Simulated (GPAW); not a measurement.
# MgS (Niningerite) (Fm-3m) in GPAW: further runs, part 2 of 2

GPAW 26.7.0. The steps go on from the part before.

**6. Relaxation of cell and atoms, PBEsol+D3(BJ)+ATM**

Input file run.py:

```python
from ase.calculators.mixing import SumCalculator
from ase.filters import FrechetCellFilter
from ase.io import read, write
from ase.optimize import BFGS
from dftd3.ase import DFTD3
from gpaw import GPAW, PW, setup_paths

setup_paths.insert(0, '.')

atoms = read('MgS.xyz')

calc = GPAW(mode=PW(800),
            xc='PBEsol',
            kpts={'size': (9, 9, 9), 'gamma': True},
            occupations={'name': 'fermi-dirac', 'width': 0.05},
            nbands=16,
            convergence={'density': 1e-05, 'forces': 0.0001},
            maxiter=150,
            txt='gpaw.txt')
atoms.calc = SumCalculator([calc, DFTD3(damping='d3bj', params_tweaks=dict(method='pbesol', atm=True))])
opt = BFGS(FrechetCellFilter(atoms), trajectory='relax.traj', logfile='-')
done = opt.run(fmax=0.02, steps=60)
calc.write('gs.gpw')
write('result.traj', atoms)
print('Converged:', done)
print('Cell:', atoms.cell.cellpar().round(4))
print('Volume:', round(atoms.get_volume(), 4))
print(atoms.get_scaled_positions().round(5))
```

Input file MgS.xyz:

```xyz
2
Lattice="0.0000000000 2.6016500000 2.6016500000 2.6016500000 0.0000000000 2.6016500000 2.6016500000 2.6016500000 0.0000000000" Properties=species:S:1:pos:R:3 pbc="T T T"
S      2.6016500000      2.6016500000      2.6016500000
Mg     0.0000000000      0.0000000000      0.0000000000
```

Potentials or basis: PAW data sets generated in the run's folder for this functional, pw.

Started as:

```sh
gpaw-setup -f PBEsol Mg S
OMP_NUM_THREADS=1 python run.py
```

gpaw.txt:

```text
__  _  _
 | _ |_)|_||  |
 |__||  | ||/\| - 26.7.0

Input parameters:
  mode=PW(ecut=800.0),
  convergence={'density': 1e-05, 'forces': 0.0001},
  kpts=MonkhorstPack(size=(9, 9, 9), gamma=True),
  maxiter=150,
  nbands=16,
  occupations=Occupations(name='fermi-dirac', width=0.05),
  xc=XC(name='PBEsol')

Diagonalizing LCAO Hamiltonian
Converting LCAO to pw mode

               S

       Mg

Atoms  # Å, Bohr magnetons
|   | symbol |        x |        y |        z |    initial magnetic moments |
|---|--------|----------|----------|----------|-----------------------------|
| 0 |      S | 2.601650 | 2.601650 | 2.601650 | ( 0.0000,  0.0000,  0.0000) |
| 1 |     Mg | 0.000000 | 0.000000 | 0.000000 | ( 0.0000,  0.0000,  0.0000) |

Unit cell  # Å
| periodic |        x |        y |        z |  lengths |    angles |
|----------|----------|----------|----------|----------|-----------|
|      yes | 0.000000 | 2.601650 | 2.601650 | 3.679289 | 60.000000 |
|      yes | 2.601650 | 0.000000 | 2.601650 | 3.679289 | 60.000000 |
|      yes | 2.601650 | 2.601650 | 0.000000 | 3.679289 | 60.000000 |

Number of symmetries: 48
Symmetry operations  # r_c * U_cc + t_c -> r_c
|    | kind |            matrix            |
|----|------|------------------------------|
|  0 |  σ   |  1, 0, 0,  1, 0,-1,  1,-1, 0 |
|  1 |  C2  |  1, 0, 0,  1,-1, 0,  1, 0,-1 |
|  2 |  E   |  1, 0, 0,  0, 1, 0,  0, 0, 1 |
|  3 |  σ   |  1, 0, 0,  0, 0, 1,  0, 1, 0 |
|  4 |  C4  |  1, 0,-1,  1, 0, 0,  1,-1, 0 |
|  5 |  S6  |  1, 0,-1,  1,-1, 0,  1, 0, 0 |
|  6 |  σ   |  1, 0,-1,  0, 1,-1,  0, 0,-1 |
|  7 |  C3  |  1, 0,-1,  0, 0,-1,  0, 1,-1 |
|  8 |  S6  |  1,-1, 0,  1, 0, 0,  1, 0,-1 |
|  9 |  C4  |  1,-1, 0,  1, 0,-1,  1, 0, 0 |
| 10 |  C3  |  1,-1, 0,  0,-1, 1,  0,-1, 0 |
| 11 |  σ   |  1,-1, 0,  0,-1, 0,  0,-1, 1 |
| 12 |  σ   |  0, 1, 0,  1, 0, 0,  0, 0, 1 |
| 13 |  C4  |  0, 1, 0,  0, 1,-1, -1, 1, 0 |
| 14 |  C3  |  0, 1, 0,  0, 0, 1,  1, 0, 0 |
| 15 |  S6  |  0, 1, 0, -1, 1, 0,  0, 1,-1 |
| 16 |  C2  |  0, 1,-1,  1, 0,-1,  0, 0,-1 |
| 17 |  σ   |  0, 1,-1,  0, 1, 0, -1, 1, 0 |
| 18 |  S4  |  0, 1,-1,  0, 0,-1,  1, 0,-1 |
| 19 |  C4  |  0, 1,-1, -1, 1, 0,  0, 1, 0 |
| 20 |  C3  |  0, 0, 1,  1, 0, 0,  0, 1, 0 |
| 21 |  σ   |  0, 0, 1,  0, 1, 0,  1, 0, 0 |
[... 196 lines left out ...]
|          2 |       -36.870 |     2.000 |
|          3 |       -36.870 |     2.000 |
|          4 |        -8.103 |     2.000 |
|          5 |         4.579 |     2.000 |
[... 8 lines left out ...]
|         14 |        16.884 |     0.000 |
|         15 |        17.730 |     0.000 |

Gap: 2.843 eV
Transition (v -> c):
  (s=0, k=0, n=7, [0.00, 0.00, 0.00]) -> (s=0, k=30, n=8, [0.44, 0.44, 0.00])
Direct/indirect transitions are different
Direct gap: 3.596 eV
Transition at: (s=0, k=0, n=7, [0.00, 0.00, 0.00])

Stress tensor  # eV/Ang^3
|        x |        y |        z |
|----------|----------|----------|
| 0.005630 | 0.000000 | 0.000000 |
| 0.000000 | 0.005630 | 0.000000 |
| 0.000000 | 0.000000 | 0.005630 |

Forces  # eV/Ang
|       x |       y |        z |
|---------|---------|----------|
| 0.00000 | 0.00000 | -0.00000 |  # S    0
| 0.00000 | 0.00000 |  0.00000 |  # Mg   1

Interpolating wave functions to new cell

               S

       Mg

Atoms  # Å, Bohr magnetons
|   | symbol |         x |         y |         z |    initial magnetic moments |
|---|--------|-----------|-----------|-----------|-----------------------------|
| 0 |      S |  2.594877 |  2.594877 |  2.594877 | ( 0.0000,  0.0000,  0.0000) |
| 1 |     Mg | -0.000000 | -0.000000 | -0.000000 | ( 0.0000,  0.0000,  0.0000) |

Unit cell  # Å
| periodic |         x |         y |         z |  lengths |    angles |
|----------|-----------|-----------|-----------|----------|-----------|
|      yes | -0.000000 |  2.594877 |  2.594877 | 3.669710 | 60.000000 |
|      yes |  2.594877 | -0.000000 |  2.594877 | 3.669710 | 60.000000 |
|      yes |  2.594877 |  2.594877 | -0.000000 | 3.669710 | 60.000000 |

Number of symmetries: 48
Symmetry operations  # r_c * U_cc + t_c -> r_c
|    | kind |            matrix            |
|----|------|------------------------------|
|  0 |  σ   |  1, 0, 0,  1, 0,-1,  1,-1, 0 |
|  1 |  C2  |  1, 0, 0,  1,-1, 0,  1, 0,-1 |
|  2 |  E   |  1, 0, 0,  0, 1, 0,  0, 0, 1 |
|  3 |  σ   |  1, 0, 0,  0, 0, 1,  0, 1, 0 |
|  4 |  C4  |  1, 0,-1,  1, 0, 0,  1,-1, 0 |
|  5 |  S6  |  1, 0,-1,  1,-1, 0,  1, 0, 0 |
|  6 |  σ   |  1, 0,-1,  0, 1,-1,  0, 0,-1 |
|  7 |  C3  |  1, 0,-1,  0, 0,-1,  0, 1,-1 |
|  8 |  S6  |  1,-1, 0,  1, 0, 0,  1, 0,-1 |
|  9 |  C4  |  1,-1, 0,  1, 0,-1,  1, 0, 0 |
| 10 |  C3  |  1,-1, 0,  0,-1, 1,  0,-1, 0 |
| 11 |  σ   |  1,-1, 0,  0,-1, 0,  0,-1, 1 |
| 12 |  σ   |  0, 1, 0,  1, 0, 0,  0, 0, 1 |
| 13 |  C4  |  0, 1, 0,  0, 1,-1, -1, 1, 0 |
| 14 |  C3  |  0, 1, 0,  0, 0, 1,  1, 0, 0 |
| 15 |  S6  |  0, 1, 0, -1, 1, 0,  0, 1,-1 |
| 16 |  C2  |  0, 1,-1,  1, 0,-1,  0, 0,-1 |
| 17 |  σ   |  0, 1,-1,  0, 1, 0, -1, 1, 0 |
| 18 |  S4  |  0, 1,-1,  0, 0,-1,  1, 0,-1 |
| 19 |  C4  |  0, 1,-1, -1, 1, 0,  0, 1, 0 |
| 20 |  C3  |  0, 0, 1,  1, 0, 0,  0, 1, 0 |
| 21 |  σ   |  0, 0, 1,  0, 1, 0,  1, 0, 0 |
[... 194 lines left out ...]
|          2 |       -36.776 |     2.000 |
|          3 |       -36.776 |     2.000 |
|          4 |        -8.070 |     2.000 |
|          5 |         4.657 |     2.000 |
[... 8 lines left out ...]
|         14 |        16.980 |     0.000 |
|         15 |        17.874 |     0.000 |

Gap: 2.859 eV
Transition (v -> c):
  (s=0, k=0, n=7, [0.00, 0.00, 0.00]) -> (s=0, k=30, n=8, [0.44, 0.44, 0.00])
Direct/indirect transitions are different
Direct gap: 3.657 eV
Transition at: (s=0, k=0, n=7, [0.00, 0.00, 0.00])

Stress tensor  # eV/Ang^3
|        x |         y |         z |
|----------|-----------|-----------|
| 0.001914 |  0.000000 |  0.000000 |
| 0.000000 |  0.001914 | -0.000000 |
| 0.000000 | -0.000000 |  0.001914 |

Forces  # eV/Ang
|       x |        y |        z |
|---------|----------|----------|
| 0.00000 | -0.00000 | -0.00000 |  # S    0
| 0.00000 |  0.00000 | -0.00000 |  # Mg   1

Interpolating wave functions to new cell

               S

       Mg

Atoms  # Å, Bohr magnetons
|   | symbol |        x |        y |        z |    initial magnetic moments |
|---|--------|----------|----------|----------|-----------------------------|
| 0 |      S | 2.563131 | 2.563131 | 2.563131 | ( 0.0000,  0.0000,  0.0000) |
| 1 |     Mg | 0.000000 | 0.000000 | 0.000000 | ( 0.0000,  0.0000,  0.0000) |

Unit cell  # Å
| periodic |        x |        y |        z |  lengths |    angles |
|----------|----------|----------|----------|----------|-----------|
|      yes | 0.000000 | 2.563131 | 2.563131 | 3.624815 | 60.000000 |
|      yes | 2.563131 | 0.000000 | 2.563131 | 3.624815 | 60.000000 |
|      yes | 2.563131 | 2.563131 | 0.000000 | 3.624815 | 60.000000 |

Number of symmetries: 48
Symmetry operations  # r_c * U_cc + t_c -> r_c
|    | kind |            matrix            |
|----|------|------------------------------|
|  0 |  σ   |  1, 0, 0,  1, 0,-1,  1,-1, 0 |
|  1 |  C2  |  1, 0, 0,  1,-1, 0,  1, 0,-1 |
|  2 |  E   |  1, 0, 0,  0, 1, 0,  0, 0, 1 |
|  3 |  σ   |  1, 0, 0,  0, 0, 1,  0, 1, 0 |
|  4 |  C4  |  1, 0,-1,  1, 0, 0,  1,-1, 0 |
|  5 |  S6  |  1, 0,-1,  1,-1, 0,  1, 0, 0 |
|  6 |  σ   |  1, 0,-1,  0, 1,-1,  0, 0,-1 |
|  7 |  C3  |  1, 0,-1,  0, 0,-1,  0, 1,-1 |
|  8 |  S6  |  1,-1, 0,  1, 0, 0,  1, 0,-1 |
|  9 |  C4  |  1,-1, 0,  1, 0,-1,  1, 0, 0 |
| 10 |  C3  |  1,-1, 0,  0,-1, 1,  0,-1, 0 |
| 11 |  σ   |  1,-1, 0,  0,-1, 0,  0,-1, 1 |
| 12 |  σ   |  0, 1, 0,  1, 0, 0,  0, 0, 1 |
| 13 |  C4  |  0, 1, 0,  0, 1,-1, -1, 1, 0 |
| 14 |  C3  |  0, 1, 0,  0, 0, 1,  1, 0, 0 |
| 15 |  S6  |  0, 1, 0, -1, 1, 0,  0, 1,-1 |
| 16 |  C2  |  0, 1,-1,  1, 0,-1,  0, 0,-1 |
| 17 |  σ   |  0, 1,-1,  0, 1, 0, -1, 1, 0 |
| 18 |  S4  |  0, 1,-1,  0, 0,-1,  1, 0,-1 |
| 19 |  C4  |  0, 1,-1, -1, 1, 0,  0, 1, 0 |
| 20 |  C3  |  0, 0, 1,  1, 0, 0,  0, 1, 0 |
| 21 |  σ   |  0, 0, 1,  0, 1, 0,  1, 0, 0 |
[... 195 lines left out ...]
|          2 |       -36.329 |     2.000 |
|          3 |       -36.329 |     2.000 |
|          4 |        -7.916 |     2.000 |
|          5 |         5.030 |     2.000 |
[... 8 lines left out ...]
|         14 |        17.439 |     0.000 |
|         15 |        18.568 |     0.000 |

Gap: 2.934 eV
Transition (v -> c):
  (s=0, k=0, n=7, [0.00, 0.00, 0.00]) -> (s=0, k=30, n=8, [0.44, 0.44, 0.00])
Direct/indirect transitions are different
Direct gap: 3.954 eV
Transition at: (s=0, k=0, n=7, [0.00, 0.00, 0.00])

Stress tensor  # eV/Ang^3
|         x |         y |         z |
|-----------|-----------|-----------|
| -0.017314 |  0.000000 |  0.000000 |
|  0.000000 | -0.017314 |  0.000000 |
|  0.000000 |  0.000000 | -0.017314 |

Forces  # eV/Ang
|        x |       y |        z |
|----------|---------|----------|
|  0.00000 | 0.00000 | -0.00000 |  # S    0
| -0.00000 | 0.00000 |  0.00000 |  # Mg   1

# Writing to gs.gpw (mode='')
```

Results:

| Quantity | Value |
| --- | --- |
| Free energy | -9.7484 eV |
| Relaxed volume | 16.84 Å³/atom |
| Relaxed cell | a = 3.625 Å, b = 3.625 Å, c = 3.625 Å, α = 60.00°, β = 60.00°, γ = 60.00° |
| Space group after relaxing (to 0.05 Å) | Fm-3m (No. 225) |
| Energy gained by relaxing | 7.8 meV/atom |
| Ionic steps | 3 |
| Pressure after relaxing | 0.1 GPa |
| Band gap on the k mesh | 2.93 eV, indirect (least direct gap 3.95 eV) |
| Dispersion energy per atom | -0.292 eV |

The path:
```csv
step,energy change (eV),largest force (eV/Å),pressure (GPa),volume (Å³)
1,0.0000,0.0000,-3.32,35.22
2,-0.0052,0.0000,-2.76,34.94
3,-0.0156,0.0000,0.14,33.68
```

Final structure:
```xyz
2
Lattice="0.0000 2.5631 2.5631 2.5631 0.0000 2.5631 2.5631 2.5631 0.0000" Properties=species:S:1:pos:R:3 pbc="T T T"
S     2.5631    2.5631    2.5631
Mg    0.0000    0.0000    0.0000
```

Caveat: the real-space grid changes only in steps as the cell moves; an odd mesh through Γ misses points on the zone boundary, where band edges often lie. As with any semilocal functional, this PBEsol gap is likely too small.

**7. Overview**

| task | level | potentials or basis | cell | k mesh | cutoff (eV) | maxiter | convergence | data set | optimizer | fmax | gap on the mesh (eV) | pressure (GPa) | relaxed volume (Å³/atom) |
| --- | --- | --- | --- | --- | --- | --- | --- | --- | --- | --- | --- | --- | --- |
| single point | r2SCAN | GPAW PAW data sets (gpaw-data 1.2.1), newer versions, pw | as given | 7 × 7 × 7 | 650 | 120 | default | S v3 | - | - | 3.70 | 0.1 | - |
| relaxation of cell and atoms | PBEsol | PAW data sets generated in the run's folder for this functional, pw | relaxed | 9 × 9 × 9 | 800 | 150 | density=1e-05 forces=0.0001 | - | BFGS | 0.02 eV/Å | 2.87 | 0.0 | 17.40 |
| relaxation of cell and atoms | PBEsol+D3 | PAW data sets generated in the run's folder for this functional, pw | relaxed | 9 × 9 × 9 | 800 | 150 | density=1e-05 forces=0.0001 | - | BFGS | 0.02 eV/Å | 2.90 | 0.0 | 17.13 |
| relaxation of cell and atoms | PBEsol+D3(BJ) | PAW data sets generated in the run's folder for this functional, pw | relaxed | 9 × 9 × 9 | 800 | 150 | density=1e-05 forces=0.0001 | - | BFGS | 0.02 eV/Å | 2.95 | 0.2 | 16.74 |
| relaxation of cell and atoms | PBEsol+D3(BJ)+ATM | PAW data sets generated in the run's folder for this functional, pw | relaxed | 9 × 9 × 9 | 800 | 150 | density=1e-05 forces=0.0001 | - | BFGS | 0.02 eV/Å | 2.93 | 0.1 | 16.84 |

Alike in all rows: no spin polarisation; smearing fermi-dirac 0.05 eV.

Caveats: an odd mesh through Γ misses points on the zone boundary, where band edges often lie; the real-space grid changes only in steps as the cell moves (some runs); the cutoff is short for stress and forces, so pressures can be off by a GPa or more (some runs); the PAW data sets were made with another functional, which shifts forces and pressure a little (some runs).

Absolute energies hang on the potentials; compare differences alone.
